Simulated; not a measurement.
# BN (zinc blende): energy and pressure against volume, part 1 of 2

Aim: for BN (zinc blende), map energy and pressure against volume; the runs are single point and phonons.

Computed with an electronic-structure code (DFT LDA, scalar-relativistic, plane waves, PAW, unless a step's input says otherwise).

**What was measured.**

The values concern zinc-blende BN, $F\bar{4}3m$. X-ray diffraction on micron-sized single crystals at 295 K and ambient pressure gives $a = 3.6152 \pm 0.0002$ Å [1]. Powder diffraction on material grown at high pressure and temperature gives $3.616 \pm 0.002$ Å [2], in agreement. Zero-point motion expands this light, stiff lattice by roughly 0.01 Å, and warming to room temperature adds much less, so a static calculation should come out smaller by about that amount.

Compression of single crystals in a diamond anvil cell at 295 K, fitted with the Vinet form, gives $B_0 = 395 \pm 2$ GPa and $B_0' = 3.62 \pm 0.05$ [1]. These uncertainties belong to the fit; the absolute accuracy depends mainly on the ruby pressure standard, here the H2005 scale [1]. Brillouin scattering, quoted from earlier work, gives $400 \pm 20$ GPa [1], a looser check that is independent of that scale. Zero-point motion softens the crystal, so the static bulk modulus is higher by a few percent.

The zone-centre TO mode lies at $1053.93 \pm 0.10$ cm$^{-1}$ at room temperature, a Raman value quoted from earlier work [1]. A mixed-phase film about 20 nm thick on diamond shows it near 1053 cm$^{-1}$ [3]. The TO mode Grüneisen parameter, averaged over isotherms from 300 to 723 K, is $1.257 \pm 0.005$ [1].

Two energies associated with LO phonons are not zone-centre frequencies. Electron energy loss without momentum resolution gives 143 meV at room temperature [4]. Phonon replicas of the PF-1 defect emission at 150 K are spaced by $141 \pm 6$ meV, assigned to the LO mode with the help of a calculated phonon density of states [4]. The usual zone-centre LO energy is near 160 meV, so both are better compared with the density of states.

X-ray absorption peaks, quoted from earlier work, lie at 194.5 and 198.0 eV for the B K-edge and at 406.0, 409.0 and 411.0 eV for the N K-edge [2]. Their separations test a core-hole calculation more directly than the absolute energies, which also depend on edge alignment.

Sources

[1] "Equation of state of cubic boron nitride at high pressures and temperatures" (2007, arXiv:cond-mat/0702656)
[2] "Cubic boron nitride: an experimental and theoretical ELNES study" (2001, arXiv:cond-mat/0101290)
[3] "Structural, optical, and thermal properties of BN thin films grown on diamond via pulsed laser deposition" (2023, arXiv:2305.13306)
[4] "Cubic BN optical gap and intragap optically active defects" (2018, arXiv:1806.11446)

Compared below:

“Effect of nanostructuration on compressibility of cubic BN”, 2012, arxiv:1208.3664 quotes, for a bulk crystal of BN at 300 K: bulk modulus 395 ± 2 GPa.

How close the calculation comes is told below.

## Step 1: The system as given

The structure is cubic, space group F-43m (No. 216). The conventional cell has a = 3.651 Å, b = 3.651 Å, c = 3.651 Å, α = 90.00°, β = 90.00°, γ = 90.00°. Around B (site symmetry -43m) lie 4 N at 1.58 Å. N (site symmetry -43m) has 4 B at 1.58 Å as nearest neighbours.

As a file:

```
CELL_PARAMETERS angstrom
0.00000 1.82550 1.82550
1.82550 0.00000 1.82550
1.82550 1.82550 0.00000
ATOMIC_POSITIONS crystal
B 0.00000 0.00000 0.00000
N 0.25000 0.25000 0.25000
```

## Step 2: Volume × 1.03

File input.yaml:

```yaml
crystal:
  lattice:
    - [0.0, 1.8254981937, 1.8254981937]
    - [1.8254981937, 0.0, 1.8254981937]
    - [1.8254981937, 1.8254981937, 0.0]
  atoms:
    - { symbol: B, position: [0.0, 0.0, 0.0] }
    - { symbol: "N", position: [0.25, 0.25, 0.25] }
scf:
  occupations: { method: fixed }
output:
  forces: true
  stress: true
  eigenvalues: true
  write_density: true
  write_potential: true
  elf: true
  volumetric_format: npy
hamiltonian:
  xc: lda
basis:
  ecutwfc: 600
kpoints:
  mp_grid: { grid: [10, 10, 10] }
```

Launch:

```
dft run input.yaml --threads 1 --pin off --max-ram 4096MiB --backend cpu --events-out ev --progress --plain --runs-dir out
```

The program printed (excerpt; [...] marks lines left out):

```text
Warning: RAYON_NUM_THREADS=1 ignored (pool sized by the plan → 1); use --threads N
[...]
Pseudopotentials: kind: paw
Pseudopotential: B, paw, valence charge 3, recommended cutoff 420 eV (normal), B.paw
Pseudopotential: N, paw, valence charge 5, recommended cutoff 420 eV (normal), N.paw
Functional definition: SPW92
[...]
Crystal: 2 atoms, lattice volume = 12.167 Å³
Basis set: ecut = 600 eV, 411 PW (Γ)
Bands: 8, of which v1, the nominal top of the filled ones, is band 4 counted from 1 (3 counted from 0)
Symmetry: 24 space group operations
Space group: F-43m (ITA 216), of the structure as read, at distance tolerance 2.3e-5 Å
k-points: 47 of 1000 (time reversal used)
[...]
SCF iter   6: F=-526.430055 eV  HF=-526.430055 eV  |F-HF|=5.36e-10  |Δ(HF+E_count)|=   5.17e-8  Δρ=5.52e-6  dr2=1.72e-9  ethr=1.25e-9  ⟨swp⟩=9.3  Hψ=2408  notcnv=0
[...]
SCF converged after 6 iterations
Free energy (F): -526.430055 eV
[...]
E sigma→0 (E₀):  -526.430055 eV
Fermi energy:    10.453668 eV
[...]
--- Forces (eV/Å), atoms counted from 1 ---
  atom   1  B      0.00000000    -0.00000000     0.00000000
  atom   2  N     -0.00000000    -0.00000000    -0.00000000
[...]
--- Stress (GPa, compression-positive) ---
      -21.115426      -0.000000      -0.000000
        0.000000     -21.115426       0.000000
        0.000000       0.000000     -21.115426
  P = ⅓ Tr σ = -21.1154 GPa (-211.154 kbar)
--- Band table (eV; the first three rows and the last of 47) ---
  k-point 0: bands = ["-9.2887", "10.4537", "10.4537", "10.4537", "19.0088", "19.0088", "19.0088", "20.3899"]
[...]
```

Wall time 0.67 s (1 thread of AMD EPYC 9R45 (Zen 5), shared host); peak memory 0.33 GiB.

Axes a, b and c in the maps are those of this run's conventional cell (a, b, c = 3.651, 3.651, 3.651 Å).

Density in a lattice plane of the grid's cell (edges 3.65 and 3.65 Å, at 0.000 of the third edge), which holds B.

Ten even steps from ' ' (0.09 e/Å³) to '@' (0.70 e/Å³):
```
++**%%@@%%**++--::..          ..::--++**%%@@%%**
%%@@@@@@%%##++==::....      ....::==++##@@@@@@@@
%%@@@@@@%%##**++--::::......::::--++**##%%@@@@@@
##############**++==----::----==++**############
====++****######****++======++****######****++==
::----==++**##########################**++==----
....::::--++**##%%@@@@@@%%@@@@@@%%##**++--::::..
    ....::==++##@@@@@@@@%%@@@@@@@@##++==::....  
      ..::--++**%%@@%%**++**%%@@%%**++--::..    
      ....--==**%%@@##==::==##@@%%**==--....    
      ..::--++**%%@@%%**++**%%@@%%**++--::..    
    ....::==++##@@@@@@@@%%@@@@@@%%##++==::....  
....::::--++**##%%@@@@@@%%@@@@@@%%##**++--::::..
::----==++**##########################**++==----
====++****######****++======++****######****++==
##############**++==----::----==++**############
%%@@@@@@%%##**++--::::......::::--++**##%%@@@@@@
%%@@@@@@@@##++==::....      ....::==++##@@@@@@@@
++**%%@@%%**++--::..          ..::--++**%%@@%%**
::==##@@%%**==--....          ....--==**%%@@##==
```
Columns run along the first of these edges and rows up along the second, over one cell in 24 and 20 even steps from the bottom left corner. Atoms in the plane (fractional): B at (0.00, 0.00), B at (0.50, 0.50).

ELF in the same plane.

Ten even steps from '0' (0.00) to '9' (0.67):
```
002466532100000123566420
135788653210001235688753
457999865321112356899975
567999887543234578899976
446789998764446789998764
234578899876567899887543
112356899975457999865321
001235688753135788653210
000123566420002466532100
000012455310001255421000
000123566420002466532100
001235688753135788653210
112356899975457999865321
234578899976567999887543
446789998764446789998764
567899887543234578899876
457999865321112356899975
135788653210001235688753
002466532100000123566420
001255421000000012455310
```
Columns run along the first of these edges and rows up along the second, over one cell in 24 and 20 even steps from the bottom left corner. Atoms in the plane (fractional): B at (0.00, 0.00), B at (0.50, 0.50).

Both are smooth fields of the valence electrons: close to the nuclei they are not physical.

The highest ELF values outside the cores: 0.92 on the B–N line, 0.7 Å from B.

## Step 3: Volume × 1.0

File input.yaml:

```yaml
crystal:
  lattice:
    - [0.0, 1.8076, 1.8076]
    - [1.8076, 0.0, 1.8076]
    - [1.8076, 1.8076, 0.0]
  atoms:
    - { symbol: B, position: [0.0, 0.0, 0.0] }
    - { symbol: "N", position: [0.25, 0.25, 0.25] }
scf:
  occupations: { method: fixed }
output:
  forces: true
  stress: true
  eigenvalues: true
hamiltonian:
  xc: lda
basis:
  ecutwfc: 600
kpoints:
  mp_grid: { grid: [10, 10, 10] }
```

Launch:

```
dft run input.yaml --threads 1 --pin off --max-ram 4096MiB --backend cpu --events-out ev --progress --plain --runs-dir out
```

The program printed (excerpt; [...] marks lines left out):

```text
[...]
SCF converged after 6 iterations
Free energy (F): -526.465830 eV
[...]
E sigma→0 (E₀):  -526.465830 eV
Fermi energy:    10.921999 eV
[...]
--- Forces (eV/Å), atoms counted from 1 ---
  atom   1  B      0.00000000    -0.00000000     0.00000000
  atom   2  N     -0.00000000    -0.00000000     0.00000000
[...]
--- Stress (GPa, compression-positive) ---
      -10.994670      -0.000000      -0.000000
       -0.000000     -10.994670       0.000000
        0.000000       0.000000     -10.994670
  P = ⅓ Tr σ = -10.9947 GPa (-109.947 kbar)
--- Band table (eV; the first three rows and the last of 47) ---
  k-point 0: bands = ["-9.1511", "10.9220", "10.9220", "10.9220", "19.6166", "19.6166", "19.6166", "21.3315"]
[...]
```

It took 0.49 s on 1 thread of AMD EPYC 9R45 (Zen 5), shared host; peak memory 0.31 GiB.

## Step 4: Volume × 0.96

input.yaml, as its differences from that of step 3:

```diff
@@ -2,5 +2,5 @@
   lattice:
-    - [0.0, 1.8076, 1.8076]
-    - [1.8076, 0.0, 1.8076]
-    - [1.8076, 1.8076, 0.0]
+    - [0.0, 1.7831699782, 1.7831699782]
+    - [1.7831699782, 0.0, 1.7831699782]
+    - [1.7831699782, 1.7831699782, 0.0]
   atoms:
```

Launch:

```
dft run input.yaml --threads 1 --pin off --max-ram 4096MiB --backend cpu --events-out ev --progress --plain --runs-dir out
```

The program printed (excerpt; [...] marks lines left out):

```text
[...]
SCF converged after 6 iterations
Free energy (F): -526.475480 eV
[...]
E sigma→0 (E₀):  -526.475480 eV
Fermi energy:    11.588531 eV
[...]
--- Forces (eV/Å), atoms counted from 1 ---
  atom   1  B      0.00000000     0.00000000    -0.00000000
  atom   2  N     -0.00000000    -0.00000000    -0.00000000
[...]
--- Stress (GPa, compression-positive) ---
        4.957787      -0.000000      -0.000000
        0.000000       4.957787       0.000000
       -0.000000       0.000000       4.957787
  P = ⅓ Tr σ = 4.9578 GPa (49.578 kbar)
--- Band table (eV; the first three rows and the last of 47) ---
  k-point 0: bands = ["-8.9542", "11.5885", "11.5885", "11.5885", "20.4766", "20.4766", "20.4766", "22.6657"]
[...]
```

Wall time 0.48 s (1 thread of AMD EPYC 9R45 (Zen 5), shared host); peak memory 0.32 GiB.

## Step 5: Volume × 0.92

File input.yaml:

```yaml
crystal:
  lattice:
    - [0.0, 1.7580515623, 1.7580515623]
    - [1.7580515623, 0.0, 1.7580515623]
    - [1.7580515623, 1.7580515623, 0.0]
  atoms:
    - { symbol: B, position: [0.0, 0.0, 0.0] }
    - { symbol: "N", position: [0.25, 0.25, 0.25] }
scf:
  occupations: { method: fixed }
output:
  forces: true
  stress: true
  eigenvalues: true
  write_density: true
  write_potential: true
  elf: true
  volumetric_format: npy
hamiltonian:
  xc: lda
basis:
  ecutwfc: 600
kpoints:
  mp_grid: { grid: [10, 10, 10] }
```

Launch:

```
dft run input.yaml --threads 1 --pin off --max-ram 4096MiB --backend cpu --events-out ev --progress --plain --runs-dir out
```

The program printed (excerpt; [...] marks lines left out):

```text
Warning: RAYON_NUM_THREADS=1 ignored (pool sized by the plan → 1); use --threads N
[...]
[... 4 set-up lines as earlier in the session ...]
[...]
Crystal: 2 atoms, lattice volume = 10.867 Å³
Basis set: ecut = 600 eV, 339 PW (Γ)
[...]
--- Forces (eV/Å), atoms counted from 1 ---
  atom   1  B      0.00000000    -0.00000000     0.00000000
  atom   2  N     -0.00000000    -0.00000000    -0.00000000
[...]
--- Stress (GPa, compression-positive) ---
       24.271524       0.000000      -0.000000
        0.000000      24.271524       0.000000
       -0.000000       0.000000      24.271524
  P = ⅓ Tr σ = 24.2715 GPa (242.715 kbar)
--- Band table (eV; the first three rows and the last of 47) ---
  k-point 0: bands = ["-8.7397", "12.3085", "12.3085", "12.3085", "21.3987", "21.3987", "21.3987", "24.0994"]
[...]
```

Wall time 0.62 s (1 thread of AMD EPYC 9R45 (Zen 5), shared host); peak memory 0.32 GiB.

Axes a, b and c in the maps are those of this run's conventional cell (a, b, c = 3.516, 3.516, 3.516 Å).

Density in a lattice plane of the grid's cell (edges 3.52 and 3.52 Å, at 0.000 of the third edge), which holds B.

Ten even steps from '0' (0.10 e/Å³) to '9' (0.78 e/Å³):
```
468987532100000123578986
889997543210001234579998
899998654321112345689999
777888765433333456788877
455677777655455677777655
333456788877777888765433
112345689999899998654321
001234579998889997543210
000123578986468987532100
000113468864146886431100
000123578986468987532100
001234579998889997543210
112345689999899998654321
333456788877777888765433
455677777655455677777655
777888765433333456788877
899998654321112345689999
889997543210001234579998
468987532100000123578986
146886431100000113468864
```
Columns run along the first of these edges and rows up along the second, over one cell in 24 and 20 even steps from the bottom left corner. Atoms in the plane (fractional): B at (0.00, 0.00), B at (0.50, 0.50).

ELF in the same plane.

Ten even steps from ' ' (0.00) to '@' (0.68):
```
    ::==****++--::..          ..::--++****==::  
..::++##%%%%**++--::..      ..::--++**%%%%##==::
==++##@@@@@@%%##++==::......::--++##%%@@@@@@##++
++**##@@@@@@@@%%##++==--::--==++##%%@@@@@@@@##**
==++**##%%@@@@@@%%##**++==++**##%%@@@@@@%%##**++
::--==++##%%@@@@@@@@##**++**##@@@@@@@@%%##++==--
....::--++##%%@@@@@@##++==++##@@@@@@%%##++--::..
    ..::--++**%%%%##++::..::++##%%%%**++--::..  
      ..::--++****==::      ::==****++--::..    
        ..::==++++::..        ::==++==::..      
      ..::--++****==::      ::==****++--::..    
    ..::--++**%%%%##==::..::++##%%%%**++--::..  
....::--++##%%@@@@@@##++==++##@@@@@@%%##++==::..
::--==++##%%@@@@@@@@##**++**##@@@@@@@@%%##++==--
==++**##%%@@@@@@%%##**++==++**##%%@@@@@@%%##**++
++**##@@@@@@@@%%##++==--::--==++##%%@@@@@@@@##**
==++##@@@@@@%%##++--::......::--++##%%@@@@@@##++
..::++##%%%%**++--::..      ..::--++**%%%%##++::
    ::==****++--::..          ..::--++****==::  
      ::==++==::..              ..::==++++::..  
```
Columns run along the first of these edges and rows up along the second, over one cell in 24 and 20 even steps from the bottom left corner. Atoms in the plane (fractional): B at (0.00, 0.00), B at (0.50, 0.50).

Both are smooth fields of the valence electrons: close to the nuclei they are not physical.

The highest ELF values outside the cores: 0.92 on the B–N line, 0.7 Å from B.

## Step 6: Volume × 0.896

File input.yaml:

```yaml
crystal:
  lattice:
    - [0.0, 1.7426292627, 1.7426292627]
    - [1.7426292627, 0.0, 1.7426292627]
    - [1.7426292627, 1.7426292627, 0.0]
  atoms:
    - { symbol: B, position: [0.0, 0.0, 0.0] }
    - { symbol: "N", position: [0.25, 0.25, 0.25] }
scf:
  occupations: { method: fixed }
output:
  forces: true
  stress: true
  eigenvalues: true
hamiltonian:
  xc: lda
basis:
  ecutwfc: 600
kpoints:
  mp_grid: { grid: [10, 10, 10] }
```

Launch:

```
dft run input.yaml --threads 1 --pin off --max-ram 4096MiB --backend cpu --events-out ev --progress --plain --runs-dir out
```

The program printed (excerpt; [...] marks lines left out):

```text
Warning: RAYON_NUM_THREADS=1 ignored (pool sized by the plan → 1); use --threads N
[...]
[... 4 set-up lines as earlier in the session ...]
[...]
Crystal: 2 atoms, lattice volume = 10.584 Å³
Basis set: ecut = 600 eV, 339 PW (Γ)
[...]
--- Forces (eV/Å), atoms counted from 1 ---
  atom   1  B      0.00000000    -0.00000000     0.00000000
  atom   2  N     -0.00000000    -0.00000000     0.00000000
[...]
--- Stress (GPa, compression-positive) ---
       37.776978      -0.000000      -0.000000
       -0.000000      37.776978       0.000000
       -0.000000       0.000000      37.776978
  P = ⅓ Tr σ = 37.7770 GPa (377.770 kbar)
--- Band table (eV; the first three rows and the last of 47) ---
  k-point 0: bands = ["-8.6014", "12.7689", "12.7689", "12.7689", "21.9848", "21.9848", "21.9848", "25.0123"]
[...]
```

Run time: 0.46 s. Hardware: 1 thread of AMD EPYC 9R45 (Zen 5), shared host; peak memory 0.31 GiB.

## Step 7: Volume × 0.86

input.yaml, as its differences from that of step 6:

```diff
@@ -2,5 +2,5 @@
   lattice:
-    - [0.0, 1.7426292627, 1.7426292627]
-    - [1.7426292627, 0.0, 1.7426292627]
-    - [1.7426292627, 1.7426292627, 0.0]
+    - [0.0, 1.7189707353, 1.7189707353]
+    - [1.7189707353, 0.0, 1.7189707353]
+    - [1.7189707353, 1.7189707353, 0.0]
   atoms:
```

Launch:

```
dft run input.yaml --threads 1 --pin off --max-ram 4096MiB --backend cpu --events-out ev --progress --plain --runs-dir out
```

The program printed (excerpt; [...] marks lines left out):

```text
[...]
SCF converged after 6 iterations
Free energy (F): -526.248140 eV
[...]
E sigma→0 (E₀):  -526.248140 eV
Fermi energy:    13.503786 eV
[...]
--- Forces (eV/Å), atoms counted from 1 ---
  atom   1  B      0.00000000    -0.00000000    -0.00000000
  atom   2  N     -0.00000000    -0.00000000    -0.00000000
[...]
--- Stress (GPa, compression-positive) ---
       61.232012       0.000000      -0.000000
       -0.000000      61.232012       0.000000
       -0.000000       0.000000      61.232012
  P = ⅓ Tr σ = 61.2320 GPa (612.320 kbar)
--- Band table (eV; the first three rows and the last of 47) ---
  k-point 0: bands = ["-8.3790", "13.5038", "13.5038", "13.5038", "22.9151", "22.9151", "22.9151", "26.4631"]
[...]
```

Wall time 0.42 s (1 thread of AMD EPYC 9R45 (Zen 5), shared host); peak memory 0.31 GiB.

(Continued in part 2 of 2.)
